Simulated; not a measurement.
Predict the output of the script below (the Python package of the program (0.2.0)).

`csbif6.vasp`
```text
CsBiF6
1.0
   3.96500000    2.28919382    2.75800000
  -3.96500000    2.28919382    2.75800000
   0.00000000   -4.57838763    2.75800000
Cs Bi F
1 1 6
Direct
   0.50000000    0.50000000    0.50000000
   0.00000000    0.00000000    0.00000000
   0.71600000    0.78900000    0.10300000
   0.10300000    0.71600000    0.78900000
   0.78900000    0.10300000    0.71600000
   0.28400000    0.21100000    0.89700000
   0.89700000    0.28400000    0.21100000
   0.21100000    0.89700000    0.28400000
```

`scf_csbif6.py`
```python
"""Self-consistent field of CsBiF6 at the given structure."""

from pathlib import Path
import itertools

import dft
from ase.data import atomic_numbers
from ase.io import read
from ase.io.cube import read_cube_data
from ase.units import Bohr
import numpy as np
import spglib

XC = "revpbe"
MESH = (3, 3, 3)

atoms = read("csbif6.vasp", format="vasp")
crystal = dft.Crystal.from_ase(atoms)

# functional, basis and sampling
calc = (
    crystal.calculation()
    .functional(XC)
    .kpoints(mesh=MESH)
    .occupations(dft.OccupationsMethod.FIXED)
    .scf(algorithm="density_mixing")
    .density()
    .output_files(volumetric_format="cube")
    .band_table()
)
outcome = calc.run()
r = outcome.report

energy = r["free_energy_ev"]
print("CsBiF6: {:.6f} eV = {:.6f} Ry = {:.6f} Ha".format(energy, energy / 13.605693, energy / 27.211386))
print("Fermi level {:.4f} eV, {} k-points, {} symmetry operations".format(r["fermi_energy_ev"], r["n_kpoints"], r["n_symmetry_ops"]))

# cube files hold the density in electrons per cubic bohr
folder = Path(outcome.write_results("cubes"))
print("".join(open(folder / "rho.cube").readlines()[: 6 + 6]), end="")
values, cube_atoms = read_cube_data(str(folder / "rho.cube"))
print("electrons from the file:", round(values.mean() * cube_atoms.get_volume() / Bohr ** 3, 3))

spg_cell = (outcome.lattice.cell_ang, [s.position_frac for s in outcome.lattice.sites], [atomic_numbers[s.symbol] for s in outcome.lattice.sites])
# the group found depends on the tolerance
for tolerance in (1e-5, 1e-3, 1e-1):
    print(f"symprec {tolerance:g} A: {spglib.get_spacegroup(spg_cell, symprec=tolerance)}")
print("operations used by the run:", r["n_symmetry_ops"])

# valence electrons inside a sphere about each atom
rho = outcome.density()
total = sum(channel.density_e_per_ang3 for channel in rho.channels[:2])
grid_cell = np.asarray(rho.fft_grid_basis) @ outcome.lattice.cell_ang
mesh = np.stack(np.meshgrid(*[np.arange(n) / n for n in rho.dims], indexing="ij"), axis=-1)
for site in outcome.lattice.sites:
    offset = mesh - site.position_ang @ np.linalg.inv(grid_cell)
    offset -= offset.round()
    distance = np.min([np.linalg.norm((offset + shift) @ grid_cell, axis=-1) for shift in itertools.product((-1, 0, 1), repeat=3)], axis=0)
    inside = [total[distance < radius].sum() * rho.cell_volume_ang3 / total.size for radius in (0.8, 1.0, 1.2)]
    print(site.symbol, "electrons within 0.8, 1.0, 1.2 A:", np.round(inside, 2))

table = np.array(r["eigenvalues_ev"]) - r["fermi_energy_ev"]
filling = np.array(r["occupations"])
weights = np.tile(r["kweights"], len(table) // len(r["kweights"]))
print("band   lowest  highest (eV from E_F)  electrons")
for band in range(table.shape[1]):
    if table[:, band].max() > -8:
        print(f"{band + 1:4d} {table[:, band].min():8.3f} {table[:, band].max():8.3f} {weights @ filling[:, band]:18.4f}")
print("electrons counted from the table:", round(float(weights @ filling.sum(axis=1)), 5))
```

```console
$ python scf_csbif6.py
DeckWarning: basis.ecutwfc = 420 eV, auto-derived from the records' recommended cutoffs: set by Cs (normal level)
CsBiF6: -22945.186294 eV = -1686.440102 Ry = -843.220051 Ha
Fermi level 0.6566 eV, 6 k-points, 6 symmetry operations
dft rho
values in e/bohr^3 (x slowest, z fastest)
    8    0.000000    0.000000    0.000000
   36    0.208132    0.120165    0.144774
   36   -0.208132    0.120165    0.144774
   36    0.000000   -0.240331    0.144774
   55   55.000000    0.000000    0.000000    7.817797
   83   83.000000    0.000000    0.000000    0.000000
    9    9.000000   -0.546972    5.619408    8.380678
    9    9.000000   -4.593064   -3.283396    8.380678
    9    9.000000    5.140036   -2.336013    8.380678
    9    9.000000    0.546972   -5.619408    7.254916
electrons from the file: 66.0
symprec 1e-05 A: R-3 (148)
symprec 0.001 A: R-3 (148)
symprec 0.1 A: R-3 (148)
operations used by the run: 6
Cs electrons within 0.8, 1.0, 1.2 A: [2.14 3.99 5.61]
Bi electrons within 0.8, 1.0, 1.2 A: [ 8.23 10.22 11.76]
F electrons within 0.8, 1.0, 1.2 A: [6.   6.89 7.5 ]
F electrons within 0.8, 1.0, 1.2 A: [6.   6.89 7.5 ]
F electrons within 0.8, 1.0, 1.2 A: [6.   6.89 7.5 ]
F electrons within 0.8, 1.0, 1.2 A: [6.   6.89 7.5 ]
F electrons within 0.8, 1.0, 1.2 A: [6.   6.89 7.5 ]
F electrons within 0.8, 1.0, 1.2 A: [6.   6.89 7.5 ]
band   lowest  highest (eV from E_F)  electrons
  13   -7.470   -7.376             2.0000
  14   -3.864   -3.559             2.0000
  15   -3.796   -3.498             2.0000
  16   -3.566   -3.333             2.0000
  17   -3.092   -2.955             2.0000
  18   -2.929   -2.575             2.0000
  19   -2.894   -2.478             2.0000
  20   -1.489   -1.283             2.0000
  21   -1.489   -1.211             2.0000
  22   -1.260   -1.019             2.0000
  23   -1.041   -0.893             2.0000
  24   -0.931   -0.716             2.0000
  25   -0.851   -0.716             2.0000
  26   -0.749   -0.664             2.0000
  27   -0.687   -0.641             2.0000
  28   -0.658   -0.563             2.0000
  29   -0.575   -0.432             2.0000
  30   -0.499   -0.413             2.0000
  31   -0.317   -0.197             2.0000
  32   -0.317   -0.166             2.0000
  33   -0.189    0.000             2.0000
  34    4.091    4.616             0.0000
  35    9.355   10.040             0.0000
  36   10.229   10.643             0.0000
  37   10.433   10.755             0.0000
  38   10.755   11.577             0.0000
  39   11.191   11.774             0.0000
  40   11.206   12.002             0.0000
electrons counted from the table: 66.0
```
(Warnings from the package without file and line.)

Notes:
- The settings weren't tested for convergence.
- With fixed filling the reported Fermi level is the top filled level among the k-points of the SCF.
- Only differences from the Fermi energy are physical; the zero of the scale is a convention.
- Grid values close to the nuclei reflect the PAW or pseudopotential construction, not the all-electron fields.
- The starting cell is as deposited in a crystallographic database; the results hold for this polymorph, which needn't be the stable one.
- Levels are Kohn-Sham eigenvalues on this mesh, without spin-orbit coupling.
- Run time: 6.3 s on 1 thread of Arm Neoverse N1, on a shared host, peak memory 0.48 GiB.

(Lines on the test bed's own set-up are left out of the output.)
